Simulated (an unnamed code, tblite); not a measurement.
CsCdBr3: GFN1-xTB, run from Python

These are simulated results from tblite 0.8.0, not measurements. The cell began as a measured structure and was relaxed with r2SCAN in plane waves (unnamed code). All runs are without spin polarisation.

Space group P6_3/mmc (No. 194), hexagonal; a = 7.766 Å, c = 6.764 Å in the conventional setting, 35.33 Å³ an atom. Cs is surrounded by 12 Br at 3.88–4.07 Å; Cd is surrounded by 6 Br at 2.79 Å; Br is surrounded by 2 Cd at 2.79 Å and 4 Cs at 3.88–4.07 Å.

tblite solves periodic systems at the zone centre alone, so the script builds a cluster of 2×2×2 conventional cells (80 atoms), which folds in a coarse mesh of k points.

Input script:

```python
import json
from ase import Atoms
from ase.build import make_supercell
from ase.units import Bohr, GPa, Hartree
from tblite.interface import Calculator

atoms = Atoms(['Cs', 'Cs', 'Cd', 'Cd', 'Br', 'Br', 'Br', 'Br', 'Br', 'Br'],
              cell=[[7.7660584, 0.0, 0.0], [-3.8830292, 6.72560386, 0.0], [0.0, 0.0, 6.7644498]],
              scaled_positions=[[0.666666667, 0.333333333, 0.25], [0.333333333, 0.666666667, 0.75], [0.0, 0.0, 0.0], [0.0, 0.0, 0.5], [0.164821444, 0.835178556, 0.25], [0.329642889, 0.164821444, 0.75], [0.164821444, 0.329642889, 0.25], [0.835178556, 0.164821444, 0.75], [0.670357111, 0.835178556, 0.25], [0.835178556, 0.670357111, 0.75]],
              pbc=True)
cluster = make_supercell(atoms, [[2, 0, 0], [0, 2, 0], [0, 0, 2]])
calc = Calculator('GFN1-xTB', cluster.numbers, cluster.positions / Bohr, lattice=cluster.cell[:] / Bohr, periodic=cluster.pbc)
calc.set('temperature', 0.02 / Hartree)
calc.set('max-iter', 150)
res = calc.singlepoint()
levels = res.get('orbital-energies') * Hartree
nv = round(res.get('orbital-occupations').sum() / 2)
cells = len(cluster) // len(atoms)
out = {'energy_per_cell': res.get('energy') * Hartree / cells, 'homo': levels[nv - 1], 'lumo': levels[nv],
       'stress': (-res.get('virial') * Hartree / cluster.get_volume() / GPa).tolist(), 'charges': res.get('charges')[:len(atoms)].tolist(), 'electrons': 2 * nv / cells}
json.dump(out, open('results.json', 'w'))
for key, value in out.items():
    print(key, value)
```

Command: `python run.py`.

Output:

```
------------------------------------------------------------
  cycle        total energy    energy error   density error
------------------------------------------------------------
      1     -208.0480050262  -2.0767650E+02   5.4790289E-01
      2     -135.9462895357   7.2101715E+01   4.1727211E-01
      3      9008.202187490   9.1441485E+03   2.8189351E+00
      4     -205.4520575275  -9.2136542E+03   2.0140395E-01
      5     -206.8439014922  -1.3918440E+00   1.6700607E-01
      6     -208.4694877842  -1.6255863E+00   4.8951784E-02
      7     -209.2559285763  -7.8644079E-01   1.5969070E-02
      8     -209.2578886108  -1.9600345E-03   1.7247686E-02
      9     -209.2471537574   1.0734853E-02   6.1807954E-03
     10     -209.2628557012  -1.5701944E-02   7.8025821E-04
     11     -209.2631359157  -2.8021450E-04   3.8343989E-04
     12     -209.2631893307  -5.3415074E-05   2.5501378E-04
     13     -209.2632387771  -4.9446394E-05   1.7711263E-04
     14     -209.2632441150  -5.3378718E-06   2.4769763E-05
     15     -209.2632441507  -3.5732427E-08   3.1902969E-06
------------------------------------------------------------

energy_per_cell -711.7928646621443
homo 35.21440914450347
lumo 37.22201636365505
stress [[-3.1970354770262124, -0.010329860101589834, -0.00012221712317730046], [-0.010329860101589941, -3.2090123495100245, -0.001512269207543906], [-0.00012221712317733821, -0.0015122692075438687, -3.5014753244700505]]
charges [0.6972469951252378, 0.7027956698198539, 0.5031079521781784, 0.50676435438682, -0.40392518505434394, -0.40341884876176437, -0.4033278057103285, -0.4040190722919492, -0.4045051246788439, -0.40459923935557063]
electrons 48.0
```

The cycle table is in hartree for the whole cluster, and the lines after it are in eV (the energy for one cell). The printed stress is in GPa and positive in compression, and the pressure is its mean diagonal.

GFN1-xTB gives a gap of 2.01 eV. On the same cell, plane-wave PBE (unnamed code, 6×6×6 k points and the special points) gives a gap of 2.97 eV and r2SCAN a gap of 3.60 eV; on shared hosts these took about 40 and 85 core-seconds on the 10-atom cell. Spin-orbit coupling, left out in all these runs, can cut or reorder the gap by tenths of an eV, up to about 1 eV with Pb or Bi. xTB was fitted to molecules, so gaps, charges and pressures of solids can be far off, and the gap also depends on the size of the cluster.

The same script was run on cells scaled at fixed shape and fractional coordinates:

```json
{"volume (Å³/atom)": "31.09", "energy (meV/atom)": "-70.0", "pressure (GPa, positive in compression)": "-1.74", "gap (eV)": "2.65"}
{"volume (Å³/atom)": "33.21", "energy (meV/atom)": "-40.0", "pressure (GPa, positive in compression)": "-2.71", "gap (eV)": "2.30"}
{"volume (Å³/atom)": "35.33", "energy (meV/atom)": "0.0", "pressure (GPa, positive in compression)": "-3.30", "gap (eV)": "2.01"}
{"volume (Å³/atom)": "37.45", "energy (meV/atom)": "46.3", "pressure (GPa, positive in compression)": "-3.67", "gap (eV)": "1.77"}
{"volume (Å³/atom)": "39.57", "energy (meV/atom)": "96.6", "pressure (GPa, positive in compression)": "-3.90", "gap (eV)": "1.56"}
```

The minimum lies beyond the smallest of these volumes.

xTB was fitted mostly to molecules, and a small cluster samples few k points, so gaps, pressures and kinks along a curve can be far from a solid's.

Spin-orbit coupling is left out.
